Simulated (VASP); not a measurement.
# PrTe under changes of volume

One of the cells (30.429 Å³/atom); the others are scaled copies at fixed shape and fractional positions:

```
Pr Te
1.0
     3.93345    0.00000    0.00000
     0.00000    3.93345    0.00000
     0.00000    0.00000    3.93345
Pr Te
1 1
Direct
  0.00000 0.00000 0.00000
  0.50000 0.50000 0.50000
```

The cell comes from a database or a generator and needn't be the stable form of this composition.

```yaml
Program: VASP 6.6.1
Functional: PBE
Potentials_or_basis: VASP PAW PBE potentials, release 64 (Pr, Te)
Cutoff: 520 eV
k_mesh: 7 × 7 × 7
Occupations: fermi-dirac, width 0.05 eV
Spin: collinear spin, ferromagnetic start
Starting_moments: "[2.0, 0.0] μB"
```

| volume (Å³/atom) | energy over the lowest point (meV/atom) | pressure (GPa) | moment (μB per cell) |
| --- | --- | --- | --- |
| 28.043 | 14.50 | 3.3 | 2.94 |
| 28.639 | ? | ? | ? |
| 29.236 | 0.00 | 0.9 | 2.95 |
| 30.429 | 1.23 | -1.0 | 2.96 |
| 31.026 | 6.67 | -1.8 | 2.96 |
| 31.622 | 14.85 | -2.5 | 2.97 |

What does the run at 28.639 Å³/atom give?

Energy over the lowest point 5.06 meV/atom; pressure 2.0 GPa; moment 2.95 μB per cell.

Worked out: A Birch-Murnaghan fit of order 3 (a polynomial in V^(-2/3)) to the other rows has its minimum at 29.72 Å³/atom with B0 = V·E''(V) = 48 GPa and B' = 4.9. It gives 5.05 meV/atom at 28.639 Å³/atom, against the run's 5.06, and -dE/dV = 1.9 GPa, against 2.0. A straight line through the other rows of the moment, of slope 0.0078 μB per Å³/atom, gives 2.94 μB, against the run's 2.95.

Energies are extrapolated to zero smearing.

Caveats: the magnetic or orbital state may not be the lowest; without U or exact exchange the f levels are misplaced, which can close gaps and shift moments and volumes.

Cost: 6 timed runs behind this (PBE equation of state; inputs of 2 atoms) took 71 to 84 s of wall time each (median 77 s), on one MPI rank of Intel Xeon Platinum 8488C (Sapphire Rapids). Launch command: `mpirun -np 1 vasp_std > vasp.out`. The hosts were shared with other jobs.
